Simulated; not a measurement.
## Th across functionals

```yaml
crystal:
  lattice:
    - [-2.05500, 2.05500, 2.05500]
    - [2.05500, -2.05500, 2.05500]
    - [2.05500, 2.05500, -2.05500]
  atoms:
    - { symbol: Th, position: [0.00000, 0.00000, 0.00000] }
```

The geometry is COD entry 9008553, unchecked; take it as a test cell.

No spin–orbit coupling, which matters for the heavy atoms here.

One fixed cell is solved with several functionals by all-electron LAPW, scalar-relativistically. A positive pressure means that the functional wants a larger cell.

Settings: a Γ-centred 14×14×14 k mesh, Fermi–Dirac smearing of 0.03 eV, basis error target 1 meV/atom, no spin polarisation.

```
setting  P (GPa)  lowest level at Γ above −25 eV, from the valence-band top or, without a gap, the Fermi level (eV)
    PBE    -3.28                                                                                             -16.55
    LDA    -7.45                                                                                             -16.58
 PBEsol        ?                                                                                             -16.53
 r²SCAN    -3.21                                                                                                  ?
```

Question: What belongs in the row "r²SCAN", column "lowest level at Γ above −25 eV, from the valence-band top or, without a gap, the Fermi level (eV)"?

Answer: -17.26.

Question: Give the missing entry: row "PBEsol", column "P (GPa)".

Answer: -6.13.

Cost: 4 timed runs behind this needed 6.5 to 9.7 s of wall time each, on one thread (processor not recorded). The program was a development build.
